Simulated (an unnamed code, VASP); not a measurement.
Two plane-wave programs on MgSe

```
Mg Se
1.0
     0.00000    2.99750    2.99750
     2.99750    0.00000    2.99750
     2.99750    2.99750    0.00000
Mg Se
1 1
Direct
  0.00000 0.00000 0.00000
  0.25000 0.25000 0.25000
```

The cell comes from a database or a generator and needn't be the stable form of this composition.

Alike in both runs: functional PBE; k mesh 8 × 8 × 8; occupations gaussian, width 0.02 eV; no spin polarisation.

The unnamed code relaxed the structure, and its values are those at the end. VASP's run is a single point on that final structure, the one shown.

```csv
,VASP,unnamed code
version,VASP 6.6.1,unnamed code
potentials or method,"VASP PAW PBE potentials, release 64 (Mg, Se)","scalar-relativistic, plane waves, PAW"
plane-wave cutoff (eV),520,420
valence electrons in the cell,8,26
```

|  | VASP | unnamed code | unnamed code less VASP |
| --- | --- | --- | --- |
| gap on the k mesh at the Fermi level (eV) | 2.54 | 2.54 | +0.008 |
| least direct gap on the mesh (eV) | 2.54 | 2.54 | +0.008 |
| pressure (GPa) | 0.0 | 0.0 | +0.05 |

The functional is the same, so the differences come from potentials, cutoffs and numerics. The two sets of potentials don't hold the same shells in valence.

A hybrid or GW would open this gap; PBE tends to underestimate it.

Run times:

|  | unnamed code | VASP |
| --- | --- | --- |
| wall time | 19 s | not given |
| run on | 1 thread | 1 core |
| processor | Arm Neoverse N1 | Intel Xeon 6975P-C (Granite Rapids) |
| launch command | `dft run input.yaml --threads 1 --pin off --max-ram 1228MiB --backend cpu --events-out ev --progress --plain --runs-dir out` | `mpirun -np 1 vasp_std > vasp.out` |

Each time is that of a single run on a shared host, so it is rough. The unnamed code's time covers its whole relaxation, of 4 steps. The unnamed code was a development build. These times show the scale of the cost.
